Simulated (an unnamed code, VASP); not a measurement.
**Two plane-wave programs on MgO2**

Contents of INCAR:

```
PREC = Accurate ; ENCUT = 630
EDIFF = 1E-6 ; ISMEAR = -1
SIGMA = 0.05 ; LREAL = F
LASPH = T ; NELM = 80
ALGO = Fast ; ISIF = 3
LWAVE = F ; LCHARG = F
GGA = PE ; IBRION = 2
NSW = 40 ; EDIFFG = -0.005
```

The input KPOINTS:

```
regular mesh
0
Gamma
  6 6 6
```

Contents of POSCAR:

```
MgO2
1.0
    4.8286124700      0.0000000000      0.0000000000
    0.0000000000      4.8286124700      0.0000000000
    0.0000000000      0.0000000000      4.8286124700
Mg O
4 8
Direct
    0.0000000000      0.0000000000      0.0000000000
    0.5000000000      0.0000000000      0.5000000000
    0.5000000000      0.5000000000      0.0000000000
    0.0000000000      0.5000000000      0.5000000000
    0.5894244400      0.9105755600      0.0894244400
    0.9105755600      0.0894244400      0.5894244400
    0.0894244400      0.5894244400      0.9105755600
    0.4105755600      0.4105755600      0.4105755600
    0.5894244400      0.5894244400      0.5894244400
    0.9105755600      0.4105755600      0.0894244400
    0.0894244400      0.9105755600      0.4105755600
    0.4105755600      0.0894244400      0.9105755600
```

The input input.yaml:

```yaml
crystal:
  lattice:
    - [4.82861247, 0.0, 0.0]
    - [0.0, 4.82861247, 0.0]
    - [0.0, 0.0, 4.82861247]
  atoms:
    - { symbol: Mg, position: [0.0, 0.0, 0.0] }
    - { symbol: Mg, position: [0.5, 0.0, 0.5] }
    - { symbol: Mg, position: [0.5, 0.5, 0.0] }
    - { symbol: Mg, position: [0.0, 0.5, 0.5] }
    - { symbol: O, position: [0.58942444, 0.91057556, 0.08942444] }
    - { symbol: O, position: [0.91057556, 0.08942444, 0.58942444] }
    - { symbol: O, position: [0.08942444, 0.58942444, 0.91057556] }
    - { symbol: O, position: [0.41057556, 0.41057556, 0.41057556] }
    - { symbol: O, position: [0.58942444, 0.58942444, 0.58942444] }
    - { symbol: O, position: [0.91057556, 0.41057556, 0.08942444] }
    - { symbol: O, position: [0.08942444, 0.91057556, 0.41057556] }
    - { symbol: O, position: [0.41057556, 0.08942444, 0.91057556] }
hamiltonian:
  xc: pbe
  pseudopotentials: { kind: paw }
kpoints:
  mp_grid: { grid: [6, 6, 6] }
scf:
  occupations: { method: fermi_dirac, width: 0.05 }
output:
  forces: true
  stress: true
relax:
  f_tol: 0.01
  max_steps: 40
  cell: { stress_tol: 0.05 }
```

The cell is a database's computed one.

Alike in both runs: task relaxation of cell and atoms; functional PBE; k mesh 6 × 6 × 6; occupations fermi-dirac, width 0.05 eV; no spin polarisation.

```csv
,VASP,unnamed code
version,VASP 6.6.1,unnamed code
potentials or method,"VASP PAW PBE potentials, release 64 (Mg_GW, O_GW)",unnamed-code PAW
plane-wave cutoff (eV),630,420
valence electrons in the cell,56,88
```

```csv
,VASP,unnamed code,unnamed code less VASP
relaxed volume (Å³/atom),9.71,9.77,+0.069
relaxed cell length with the largest relative difference (Å),4.883,4.895,+0.0115
energy change over the relaxation (meV/atom),-5,-7,-2.2
```

The two sets of potentials don't hold the same shells in valence.

Caveats: the plane-wave basis is chosen anew once the cell has moved, so the energies of steps on either side of that aren't comparable (unnamed code); the pressure holds a Pulay correction of +0.8 GPa for the finite cutoff (unnamed code). A k mesh can miss the band edges.

How long it took:

|  | VASP | unnamed code |
| --- | --- | --- |
| wall time | not given | 4.3 s |
| run on | 1 core | 4 threads |
| processor | Intel Xeon Platinum 8259CL (Skylake/Cascade Lake) | AMD EPYC 9R45 (Zen 5) |
| launch command | `mpirun -np 1 vasp_std > vasp.out` | `dft run input.yaml --threads 4 --pin off --max-ram 11264MiB --backend cpu --events-out ev --progress --plain --runs-dir out` |

Each run was timed once on a host shared with other jobs, which can slow it. The unnamed code's time covers its whole relaxation, of 7 steps. The unnamed code was a development build. These times show the scale of the cost.
